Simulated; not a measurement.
## WO2: computed DOS

```cif
data_structure
_symmetry_space_group_name_H-M 'P 1'
_symmetry_Int_Tables_number 1
_cell_length_a 4.8600
_cell_length_b 4.8600
_cell_length_c 2.7700
_cell_angle_alpha 90.000
_cell_angle_beta 90.000
_cell_angle_gamma 90.000
_cell_volume 65.43
loop_
_atom_site_label
_atom_site_type_symbol
_atom_site_fract_x
_atom_site_fract_y
_atom_site_fract_z
_atom_site_occupancy
W1 W 0.00000 0.00000 0.00000 1
W2 W 0.50000 0.50000 0.50000 1
O1 O 0.30000 0.30000 0.00000 1
O2 O 0.20000 0.80000 0.50000 1
O3 O 0.70000 0.70000 0.00000 1
O4 O 0.80000 0.20000 0.50000 1
```

The runs use the primitive cell with vectors (4.860, 0.000, 0.000), (0.000, 4.860, 0.000), (0.000, 0.000, 2.770) Å, to which the k mesh refers.

The geometry is COD entry 5910153, unchecked; take it as a test cell. It is an old determination, and later ones may differ.

No spin–orbit coupling, which matters for the heavy atoms here.

Level of theory: DFT, PBE, all-electron LAPW, scalar-relativistic.

Sampling and basis: a Γ-centred 6×6×11 k mesh, Fermi–Dirac smearing of 0.08 eV, basis error target 1 meV/atom, no spin polarisation.

Which of the resolved shells contributes most within 0.3 eV of the Fermi level?

W 5d, with 78 % of all states there; O 2p follows with 19 %.

Where is the centre of the filled W 5d states between -14 eV and the top of the filled states?

-4.68 eV from the Fermi level.

Tabulate the density of states.

States per eV and cell, averaged over 0.6 eV, from -10.6 to 6.6 eV, with energies (bin centres) from the Fermi level; empty bins are left out. The partial columns, the largest 5 alone, are projections on Löwdin-orthogonalised atomic shells (those that the program's projection atoms carry: the occupied ones and, for some elements, an empty d or f shell; other empty shells have no column), summed over atoms of an element. Weights on diffuse s and p shells depend on that basis and aren't pure angular character.
```json
{"E (eV)": "-10.4", "total": "0.28", "O 2p": "0.16", "W 5d": "0.08", "W 6s": "0.02", "O 2s": "0.01", "W 5p": "0.00"}
{"E (eV)": "-9.8", "total": "1.28", "O 2p": "0.77", "W 5d": "0.39", "W 6s": "0.07", "O 2s": "0.03", "W 5p": "0.01"}
{"E (eV)": "-9.2", "total": "4.47", "O 2p": "2.92", "W 5d": "1.22", "W 6s": "0.23", "O 2s": "0.04", "W 5p": "0.02"}
{"E (eV)": "-8.6", "total": "4.95", "O 2p": "3.36", "W 5d": "1.38", "W 6s": "0.08", "O 2s": "0.06", "W 5p": "0.04"}
{"E (eV)": "-8.0", "total": "3.54", "O 2p": "2.48", "W 5d": "0.92", "W 6s": "0.05", "O 2s": "0.04", "W 5p": "0.03"}
{"E (eV)": "-7.4", "total": "3.80", "O 2p": "2.79", "W 5d": "0.82", "W 6s": "0.06", "O 2s": "0.07", "W 5p": "0.03"}
{"E (eV)": "-6.8", "total": "3.87", "O 2p": "3.02", "W 5d": "0.67", "W 6s": "0.04", "O 2s": "0.07", "W 5p": "0.04"}
{"E (eV)": "-6.2", "total": "4.55", "O 2p": "3.74", "W 5d": "0.63", "W 6s": "0.03", "O 2s": "0.05", "W 5p": "0.05"}
{"E (eV)": "-5.6", "total": "5.68", "O 2p": "4.88", "W 5d": "0.65", "W 6s": "0.01", "O 2s": "0.03", "W 5p": "0.05"}
{"E (eV)": "-5.0", "total": "5.47", "O 2p": "4.96", "W 5d": "0.40", "W 6s": "0.01", "O 2s": "0.02", "W 5p": "0.03"}
{"E (eV)": "-4.4", "total": "2.11", "O 2p": "1.98", "W 5d": "0.10", "W 6s": "0.00", "O 2s": "0.00", "W 5p": "0.01"}
{"E (eV)": "-2.0", "total": "0.43", "O 2p": "0.07", "W 5d": "0.34", "W 6s": "0.01", "O 2s": "0.00", "W 5p": "0.00"}
{"E (eV)": "-1.4", "total": "1.61", "O 2p": "0.29", "W 5d": "1.28", "W 6s": "0.02", "O 2s": "0.01", "W 5p": "0.00"}
{"E (eV)": "-0.8", "total": "2.71", "O 2p": "0.43", "W 5d": "2.22", "W 6s": "0.02", "O 2s": "0.01", "W 5p": "0.00"}
{"E (eV)": "-0.2", "total": "2.29", "O 2p": "0.45", "W 5d": "1.78", "W 6s": "0.01", "O 2s": "0.01", "W 5p": "0.00"}
{"E (eV)": "0.4", "total": "3.79", "O 2p": "0.68", "W 5d": "3.01", "W 6s": "0.02", "O 2s": "0.02", "W 5p": "0.00"}
{"E (eV)": "1.0", "total": "3.85", "O 2p": "0.83", "W 5d": "2.92", "W 6s": "0.03", "O 2s": "0.02", "W 5p": "0.00"}
{"E (eV)": "1.6", "total": "2.35", "O 2p": "0.57", "W 5d": "1.68", "W 6s": "0.02", "O 2s": "0.01", "W 5p": "0.00"}
{"E (eV)": "2.2", "total": "1.65", "O 2p": "0.37", "W 5d": "1.19", "W 6s": "0.02", "O 2s": "0.02", "W 5p": "0.00"}
{"E (eV)": "2.8", "total": "1.31", "O 2p": "0.20", "W 5d": "1.05", "W 6s": "0.01", "O 2s": "0.02", "W 5p": "0.00"}
{"E (eV)": "3.4", "total": "0.41", "O 2p": "0.04", "W 5d": "0.23", "W 6s": "0.04", "O 2s": "0.08", "W 5p": "0.00"}
{"E (eV)": "4.0", "total": "3.27", "O 2p": "0.39", "W 5d": "1.85", "W 6s": "0.33", "O 2s": "0.55", "W 5p": "0.00"}
{"E (eV)": "4.6", "total": "2.78", "O 2p": "0.49", "W 5d": "1.51", "W 6s": "0.30", "O 2s": "0.36", "W 5p": "0.01"}
{"E (eV)": "5.2", "total": "0.27", "O 2p": "0.06", "W 5d": "0.16", "W 6s": "0.02", "O 2s": "0.02", "W 5p": "0.00"}
{"E (eV)": "5.8", "total": "3.08", "O 2p": "0.78", "W 5d": "1.68", "W 6s": "0.20", "O 2s": "0.18", "W 5p": "0.00"}
{"E (eV)": "6.4", "total": "2.21", "O 2p": "0.56", "W 5d": "1.12", "W 6s": "0.19", "O 2s": "0.14", "W 5p": "0.00"}
```

Timing: the run behind this (6 atoms in its input) took 2.2 min (wall time) on 2 threads (processor not recorded). The program was a development build.
